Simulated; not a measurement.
# Step by step: ThP, 30 steps of 3.0 fs from 800 K

Computed with an electronic-structure code, DFT, PBE, all-electron LAPW, scalar-relativistic.

Command: `dft run input.yaml --threads 2 --pin off --max-ram 4096MiB --backend cpu --events-out ev --progress --plain --runs-dir out` The run took 16 min on 2 threads of Arm Neoverse V2 (shared host), peak memory 0.56 GiB.

```yaml
crystal:
  lattice:
    - [0.0, 5.824, 5.824]
    - [2.912, 0.0, 2.912]
    - [2.912, 2.912, 0.0]
  atoms:
    - { symbol: Th, position: [0.25, 0.5, 0.5] }
    - { symbol: Th, position: [0.75, 0.5, 0.5] }
    - { symbol: P, position: [0.0, 0.0, 0.0] }
    - { symbol: P, position: [0.5, 0.0, 0.0] }
kpoints:
  mp_grid: { grid: [3, 6, 6] }
scf:
  occupations: { method: fermi_dirac, width: 0.08 }
hamiltonian:
  xc: pbe
  pseudopotentials: { kind: all_electron, lapw: { basis_error: 0.001 } }
output:
  forces: true
  stress: true
md:
  timestep: 3.0
  n_steps: 30
  ensemble: nve
  temperature: 800
  initial_velocities: maxwell_boltzmann
  seed: 507092
```

Spin–orbit coupling is left out, though it moves levels of the heavy atoms by tenths of an eV or more.

The cell comes from COD entry 1538567, which wasn't checked; take it as a given geometry.

Each frame lists Cartesian positions (Å) and forces (eV/Å). Free energies count from the first step, -1457229.8706 eV.

Step 0 (t = 0.0 fs): E = 0.0 meV, T = 800 K, conserved energy 0.0 meV

```
Th    2.9120    2.9120    2.9120     0.000   0.000   0.000
Th    2.9120    5.8240    5.8240     0.000   0.000   0.000
P     0.0000    0.0000    0.0000     0.000   0.000   0.000
P     0.0000    2.9120    2.9120     0.000   0.000   0.000
```

Step 1 (t = 3.0 fs): E = +4.9 meV, T = 787 K, conserved energy 0.0 meV

```
Th    2.9123    2.9184    2.9111    -0.130  -0.032   0.016
Th    2.9160    5.8168    5.8244    -0.172   0.085   0.020
P    -0.0157    0.0151   -0.0046     0.150  -0.130   0.033
P    -0.0166    2.9030    2.9204     0.153   0.077  -0.069
```

Step 2 (t = 6.0 fs): E = +19.2 meV, T = 751 K, conserved energy +0.1 meV

```
Th    2.9126    2.9247    2.9103    -0.256  -0.068   0.031
Th    2.9199    5.8097    5.8247    -0.341   0.163   0.039
P    -0.0310    0.0299   -0.0092     0.294  -0.251   0.065
P    -0.0327    2.8942    2.9286     0.303   0.156  -0.135
```

Step 3 (t = 9.0 fs): E = +41.4 meV, T = 694 K, conserved energy +0.3 meV

```
Th    2.9128    2.9310    2.9094    -0.373  -0.108   0.045
Th    2.9237    5.8026    5.8251    -0.504   0.234   0.059
P    -0.0455    0.0440   -0.0135     0.429  -0.361   0.094
P    -0.0480    2.8859    2.9365     0.449   0.235  -0.198
```

Step 4 (t = 12.0 fs): E = +69.5 meV, T = 622 K, conserved energy +0.4 meV

```
Th    2.9129    2.9373    2.9086    -0.479  -0.152   0.058
Th    2.9273    5.7956    5.8255    -0.656   0.299   0.077
P    -0.0587    0.0571   -0.0176     0.551  -0.459   0.121
P    -0.0620    2.8782    2.9438     0.585   0.311  -0.256
```

Step 5 (t = 15.0 fs): E = +101.0 meV, T = 541 K, conserved energy +0.6 meV

```
Th    2.9127    2.9436    2.9078    -0.570  -0.200   0.068
Th    2.9306    5.7887    5.8259    -0.793   0.359   0.094
P    -0.0704    0.0688   -0.0213     0.657  -0.542   0.145
P    -0.0744    2.8714    2.9503     0.707   0.383  -0.307
```

Step 6 (t = 18.0 fs): E = +132.9 meV, T = 460 K, conserved energy +0.8 meV

```
Th    2.9124    2.9497    2.9070    -0.643  -0.250   0.077
Th    2.9337    5.7819    5.8264    -0.913   0.413   0.108
P    -0.0803    0.0791   -0.0247     0.745  -0.610   0.165
P    -0.0848    2.8657    2.9560     0.811   0.446  -0.351
```

Step 7 (t = 21.0 fs): E = +162.5 meV, T = 384 K, conserved energy +0.9 meV

```
Th    2.9118    2.9558    2.9062    -0.697  -0.303   0.083
Th    2.9364    5.7753    5.8269    -1.011   0.465   0.120
P    -0.0881    0.0877   -0.0276     0.812  -0.662   0.183
P    -0.0929    2.8612    2.9608     0.895   0.500  -0.386
```

Step 8 (t = 24.0 fs): E = +187.3 meV, T = 320 K, conserved energy +1.0 meV

```
Th    2.9109    2.9617    2.9055    -0.729  -0.357   0.087
Th    2.9387    5.7689    5.8275    -1.084   0.514   0.129
P    -0.0936    0.0943   -0.0299     0.858  -0.699   0.197
P    -0.0985    2.8581    2.9644     0.955   0.542  -0.413
```

Step 9 (t = 27.0 fs): E = +205.4 meV, T = 274 K, conserved energy +1.1 meV

```
Th    2.9098    2.9675    2.9048    -0.739  -0.411   0.089
Th    2.9406    5.7626    5.8281    -1.132   0.562   0.134
P    -0.0967    0.0991   -0.0317     0.882  -0.721   0.207
P    -0.1015    2.8565    2.9669     0.989   0.569  -0.430
```

Step 10 (t = 30.0 fs): E = +215.5 meV, T = 247 K, conserved energy +1.1 meV

```
Th    2.9084    2.9732    2.9042    -0.726  -0.463   0.089
Th    2.9421    5.7566    5.8287    -1.153   0.610   0.136
P    -0.0974    0.1018   -0.0330     0.883  -0.728   0.214
P    -0.1016    2.8566    2.9682     0.995   0.581  -0.439
```

Step 11 (t = 33.0 fs): E = +217.4 meV, T = 243 K, conserved energy +1.1 meV

```
Th    2.9068    2.9787    2.9035    -0.690  -0.513   0.087
Th    2.9432    5.7508    5.8294    -1.146   0.659   0.134
P    -0.0955    0.1025   -0.0336     0.862  -0.720   0.218
P    -0.0990    2.8582    2.9682     0.973   0.575  -0.439
```

Step 12 (t = 36.0 fs): E = +211.5 meV, T = 258 K, conserved energy +1.0 meV

```
Th    2.9048    2.9840    2.9030    -0.632  -0.560   0.082
Th    2.9438    5.7453    5.8302    -1.112   0.710   0.128
P    -0.0913    0.1011   -0.0336     0.820  -0.700   0.219
P    -0.0936    2.8615    2.9670     0.924   0.550  -0.429
```

Step 13 (t = 39.0 fs): E = +199.1 meV, T = 289 K, conserved energy +0.9 meV

```
Th    2.9027    2.9891    2.9024    -0.552  -0.603   0.075
Th    2.9441    5.7400    5.8310    -1.053   0.764   0.118
P    -0.0847    0.0978   -0.0330     0.758  -0.667   0.217
P    -0.0857    2.8663    2.9647     0.847   0.505  -0.410
```

Step 14 (t = 42.0 fs):

```
Th    2.9003    2.9939    2.9019
Th    2.9439    5.7350    5.8318
P    -0.0760    0.0926   -0.0318
P    -0.0754    2.8726    2.9611
```

Step 15 (t = 45.0 fs): E = +163.4 meV, T = 380 K, conserved energy +0.6 meV

```
Th    2.8978    2.9986    2.9013    -0.336  -0.675   0.055
Th    2.9434    5.7303    5.8327    -0.870   0.881   0.090
P    -0.0654    0.0857   -0.0300     0.581  -0.568   0.202
P    -0.0630    2.8800    2.9565     0.624   0.361  -0.347
```

Step 16 (t = 48.0 fs): E = +145.2 meV, T = 427 K, conserved energy +0.4 meV

```
Th    2.8951    3.0029    2.9009    -0.203  -0.705   0.042
Th    2.9425    5.7259    5.8336    -0.754   0.944   0.072
P    -0.0532    0.0772   -0.0277     0.472  -0.504   0.189
P    -0.0488    2.8885    2.9509     0.484   0.264  -0.303
```

Step 17 (t = 51.0 fs): E = +130.1 meV, T = 466 K, conserved energy +0.3 meV

```
Th    2.8924    3.0070    2.9004    -0.057  -0.730   0.027
Th    2.9414    5.7219    5.8346    -0.625   1.009   0.052
P    -0.0397    0.0673   -0.0248     0.353  -0.433   0.173
P    -0.0333    2.8977    2.9445     0.329   0.154  -0.252
```

Step 18 (t = 54.0 fs): E = +120.2 meV, T = 491 K, conserved energy +0.2 meV

```
Th    2.8896    3.0109    2.8999     0.099  -0.753   0.011
Th    2.9400    5.7183    5.8356    -0.489   1.073   0.030
P    -0.0252    0.0561   -0.0214     0.225  -0.356   0.154
P    -0.0169    2.9074    2.9374     0.165   0.035  -0.196
```

Step 19 (t = 57.0 fs): E = +117.2 meV, T = 498 K, conserved energy +0.1 meV

```
Th    2.8869    3.0144    2.8995     0.260  -0.773  -0.006
Th    2.9384    5.7150    5.8365    -0.348   1.135   0.009
P    -0.0100    0.0440   -0.0176     0.093  -0.274   0.131
P     0.0001    2.9172    2.9297    -0.005  -0.088  -0.135
```

Step 20 (t = 60.0 fs): E = +121.7 meV, T = 487 K, conserved energy +0.2 meV

```
Th    2.8843    3.0177    2.8990     0.423  -0.792  -0.022
Th    2.9368    5.7122    5.8375    -0.207   1.192  -0.012
P     0.0054    0.0311   -0.0134    -0.041  -0.190   0.106
P     0.0169    2.9267    2.9216    -0.175  -0.210  -0.071
```

Step 21 (t = 63.0 fs): E = +133.5 meV, T = 457 K, conserved energy +0.2 meV

```
Th    2.8818    3.0206    2.8985     0.584  -0.811  -0.039
Th    2.9350    5.7099    5.8385    -0.069   1.241  -0.033
P     0.0207    0.0176   -0.0090    -0.174  -0.104   0.078
P     0.0333    2.9356    2.9134    -0.340  -0.327  -0.007
```

Step 22 (t = 66.0 fs): E = +151.6 meV, T = 410 K, conserved energy +0.3 meV

```
Th    2.8795    3.0233    2.8980     0.737  -0.830  -0.053
Th    2.9332    5.7080    5.8394     0.063   1.279  -0.051
P     0.0355    0.0039   -0.0043    -0.303  -0.018   0.048
P     0.0488    2.9436    2.9051    -0.497  -0.432   0.057
```

Step 23 (t = 69.0 fs): E = +174.5 meV, T = 352 K, conserved energy +0.5 meV

```
Th    2.8776    3.0256    2.8975     0.878  -0.850  -0.066
Th    2.9314    5.7065    5.8404     0.186   1.304  -0.069
P     0.0495   -0.0099    0.0005    -0.424   0.066   0.017
P     0.0628    2.9504    2.8970    -0.640  -0.521   0.118
```

Step 24 (t = 72.0 fs): E = +199.7 meV, T = 287 K, conserved energy +0.6 meV

```
Th    2.8759    3.0277    2.8970     1.002  -0.871  -0.077
Th    2.9297    5.7056    5.8413     0.298   1.312  -0.084
P     0.0622   -0.0235    0.0054    -0.536   0.148  -0.015
P     0.0751    2.9557    2.8892    -0.764  -0.589   0.176
```

Step 25 (t = 75.0 fs): E = +224.9 meV, T = 222 K, conserved energy +0.8 meV

```
Th    2.8747    3.0294    2.8965     1.106  -0.895  -0.084
Th    2.9282    5.7052    5.8422     0.396   1.304  -0.098
P     0.0735   -0.0366    0.0102    -0.635   0.227  -0.048
P     0.0852    2.9594    2.8819    -0.867  -0.635   0.230
```

Step 26 (t = 78.0 fs): E = +247.7 meV, T = 164 K, conserved energy +0.9 meV

```
Th    2.8738    3.0308    2.8959     1.185  -0.922  -0.088
Th    2.9267    5.7052    5.8430     0.479   1.277  -0.110
P     0.0830   -0.0492    0.0149    -0.719   0.301  -0.080
P     0.0929    2.9613    2.8752    -0.945  -0.656   0.278
```

Step 27 (t = 81.0 fs): E = +265.8 meV, T = 117 K, conserved energy +1.0 meV

```
Th    2.8734    3.0318    2.8952     1.237  -0.951  -0.088
Th    2.9255    5.7058    5.8438     0.544   1.233  -0.121
P     0.0905   -0.0609    0.0194    -0.786   0.370  -0.111
P     0.0979    2.9614    2.8694    -0.994  -0.651   0.320
```

Step 28 (t = 84.0 fs): E = +277.7 meV, T = 87 K, conserved energy +1.1 meV

```
Th    2.8734    3.0325    2.8946     1.260  -0.984  -0.084
Th    2.9244    5.7067    5.8446     0.589   1.172  -0.130
P     0.0957   -0.0715    0.0236    -0.834   0.433  -0.141
P     0.1002    2.9596    2.8644    -1.014  -0.621   0.356
```

Step 29 (t = 87.0 fs): E = +282.5 meV, T = 74 K, conserved energy +1.1 meV

```
Th    2.8740    3.0328    2.8939     1.253  -1.019  -0.077
Th    2.9236    5.7082    5.8453     0.613   1.096  -0.138
P     0.0987   -0.0810    0.0273    -0.861   0.491  -0.170
P     0.0996    2.9561    2.8604    -1.005  -0.568   0.385
```

Step 30 (t = 90.0 fs): E = +280.0 meV, T = 81 K, conserved energy +1.0 meV

```
Th    2.8750    3.0327    2.8932     1.219  -1.057  -0.066
Th    2.9230    5.7100    5.8460     0.615   1.009  -0.144
P     0.0992   -0.0891    0.0306    -0.868   0.541  -0.196
P     0.0962    2.9510    2.8575    -0.966  -0.494   0.406
```

Q: Give the energy and forces of step 14.

A: E = +182.3 meV, T = 332 K, conserved energy +0.7 meV
```
Th    2.9003    2.9939    2.9019    -0.453  -0.641   0.066
Th    2.9439    5.7350    5.8318    -0.971   0.821   0.106
P    -0.0760    0.0926   -0.0318     0.677  -0.622   0.211
P    -0.0754    2.8726    2.9611     0.747   0.442  -0.383
```

Q: What is the mean temperature over the last 16 frames?

A: 313 K; so short a run of so small a cell isn't equilibrated.
